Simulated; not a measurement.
## CsS, one cell by several methods

```
CELL_PARAMETERS angstrom
-2.61600 3.49600 4.80750
2.61600 -3.49600 4.80750
2.61600 3.49600 -4.80750
ATOMIC_POSITIONS crystal
Cs 0.78130 0.28130 0.50000
Cs 0.21870 0.71870 0.50000
S 0.84950 0.00000 0.84950
S 0.15050 0.00000 0.15050
```

Atoms are numbered in the order listed.

The cell is COD entry 1529661, as deposited and not checked against the literature; nothing was relaxed.

No spin–orbit coupling, which matters for the heavy atoms here.

Levels of theory: DFT, PBE, PAW with the program's default frozen-core files, scalar-relativistic; DFT, PBE, all-electron PAW with datasets made for the crystal, scalar-relativistic; DFT, PBE, all-electron LAPW, scalar-relativistic.

For PAW: a Γ-centred 6×6×6 k mesh, Fermi–Dirac smearing of 0.01 eV, cutoff 420 eV, no spin polarisation. The crystal-made all-electron datasets (AE datasets) take a cutoff of 280 eV at this cell. LAPW targets a basis error of 1 meV/atom. The runs share mesh, smearing and spin set-up. Plane-wave (PAW) pressures include the program's estimate of the Pulay term.

Stress and pressure are positive in compression.

Levels count from the top of the valence band.

```tsv
quantity	PAW	AE datasets	LAPW
pressure (GPa)	0.16	0.16	0.17
stress xx (GPa)	0.14	0.14	0.14
stress yy (GPa)	1.05	1.05	1.06
stress zz (GPa)	-0.70	-0.70	-0.69
force on S3, y (eV/Å)	-0.383	-0.383	-0.383
band gap (eV)	1.781	1.786	1.785
highest filled level at Y0 (eV)	-0.170	-0.170	-0.170
lowest empty level at Y0 (eV)	2.313	2.318	2.318
highest filled level at Σ0 (eV)	-0.303	-0.302	-0.302
lowest empty level at Σ0 (eV)	2.702	2.703	2.703
highest filled level at Γ (eV)	0.000	0.000	0.000
lowest empty level at Γ (eV)	2.116	2.116	2.116
```

PAW's pressure differs from the LAPW value by about 0.01 GPa or less.

Time and hardware: 3 timed runs behind this (inputs of 4 atoms) took 16 to 42 s of wall time each, on one thread (processor not recorded). The program was a development build.
